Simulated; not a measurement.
# YOF: the gap against volume

YOF, R-3m, a = 3.774 Å, c = 18.822 Å. The structure is a COD entry; whether it is the stable form wasn't checked. The program: PBEsol, PAW, 420 eV, Γ-centred 6×6×6 mesh on 6 atoms, Gaussian smearing 0.02 eV; no spin polarisation. Shape and atoms are relaxed at each volume; x = ln(V/V0) with V0 = 12.897 Å³/atom. The gap is read at the mesh points alone.

| x | gap y (eV) |
| --- | --- |
| -0.0619 | 5.051 |
| -0.0305 | 5.003 |
| 0.0000 | ? |
| 0.0296 | 4.909 |
| 0.0583 | 4.868 |

**Question.** Fit a straight line to the other rows, give the volume deformation potential of the gap and its pressure coefficient, and predict the missing gap. B0 = 142.3 GPa.

**Answer.** Means x = -0.001125, y = 4.9578; Σ(Δx)² = 0.009032, ΣΔxΔy = -0.01383; the slope is their ratio. y = 4.9560 − 1.5310 x. The slope is the deformation potential a = dE_g/d ln V = -1.53 eV, and dE_g/dP = −a/B0 = 10.8 meV/GPa. At x = 0.0000 the fit asked for gives 4.956 eV. The run gave 4.956 eV, the same to the digits shown.

Semilocal functionals give gaps under the measured ones; changes of the gap mostly carry over better.

Wall times with 6 atoms in the input, where recorded: PBEsol cell relaxation, 5.1 s on 4 threads of Arm Neoverse V1; PBEsol fixed-volume relaxation (4 runs), 17 to 19 s each on one thread of Arm Neoverse V2. Each time covers all that its run computed. The hosts were shared with other jobs. The program was a development build.
